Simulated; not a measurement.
WF6: competing structures

Method: DFT PBE, scalar-relativistic, plane waves, PAW. All cells share a 420 eV cutoff and Γ-centred k meshes spaced at most about 0.3 Å⁻¹ (2π included). No spin polarisation.

The zero of energy is the elements' standard structures at the same level (F₂ as a molecule); no fitted shifts are applied.

Temperature and zero-point effects are left out. The comparison covers the computed candidates alone. Weakly bound directions are ill-defined at this level, which has no dispersion term (Pnma, P-31c, R-3, P4_2/mnm, P4/mnc and others), and this can change margins and order among such cells. These runs have no spin–orbit coupling, which can matter for W. Kohn–Sham gaps at this level usually fall short of measured ones.

Invented guesses and database cells were relaxed alike, and ends that match in structure were merged. ΔE counts from the first row. Coordination counts F atoms around W (those within 1.25 times the shortest such distance or 1.15 times the sum of covalent radii, 1.27 where that leaves under three). The ends were matched against large subsets of the Crystallography Open Database and the Materials Project, so a missing match doesn't prove that a structure is unreported.

```
#                             reached from  type and space group  atoms  Å³/atom  coordination  ΔE (meV/atom)  gap on mesh (eV)                    in databases
1                 a Materials Project cell         Pnma (No. 62)     28     19.6           W 6              0              5.17  Materials Project, matches COD
2      a cell proposed by chemical analogy       P-31c (No. 163)     14     19.5           W 6              0              5.17                        no match
3                              random cell         R-3 (No. 148)      7     20.0           W 6              0              5.18                        no match
4      a cell proposed by chemical analogy    P4_2/mnm (No. 136)     14     19.8           W 6              1              5.15                        no match
5      a cell proposed by chemical analogy      P4/mnc (No. 128)     14     21.1           W 6              4              5.17                        no match
6  TcF6 type (I4/mmm), changed on relaxing       Im-3m (No. 229)      7     22.6           W 6              6              5.23                        no match
```

The first two are tied within the noise. The first: Space group Pnma (No. 62), orthorhombic, a = 10.452 Å, b = 9.488 Å, c = 5.523 Å. Around W lie 6 F at 1.85–1.86 Å; F on a site of symmetry 1 is surrounded by 1 W at 1.85 Å; F on a site of symmetry m is surrounded by 1 W at 1.85 Å; F on a second site of symmetry m is surrounded by 1 W at 1.86 Å; F on a second site of symmetry 1 has 1 W at 1.85 Å. Its energy over the elements is −2.724 eV/atom. It is a structure that the Crystallography Open Database (COD) lists.

```cif
data_structure
_symmetry_space_group_name_H-M 'Pnma'
_symmetry_Int_Tables_number 62
_cell_length_a 10.4517
_cell_length_b 9.4880
_cell_length_c 5.5232
_cell_angle_alpha 90.000
_cell_angle_beta 90.000
_cell_angle_gamma 90.000
_cell_volume 547.71
loop_
_atom_site_label
_atom_site_type_symbol
_atom_site_symmetry_multiplicity
_atom_site_Wyckoff_symbol
_atom_site_fract_x
_atom_site_fract_y
_atom_site_fract_z
_atom_site_occupancy
W1 W 4 c 0.36457 0.75000 0.56723 1
F1 F 8 d 0.73685 0.38840 0.57196 1
F2 F 4 c 0.96860 0.75000 0.20482 1
F3 F 4 c 0.76005 0.75000 0.66103 1
F4 F 8 d 0.96629 0.88792 0.79281 1
```

The second: Space group P-31c (No. 163), trigonal, a = 5.596 Å, c = 10.060 Å. W is surrounded by 6 F at 1.85 Å; around F lies 1 W at 1.85 Å. Counting F atoms around W, the first and the second both have W 6. Cells relaxed within their symmetry can be saddle points.
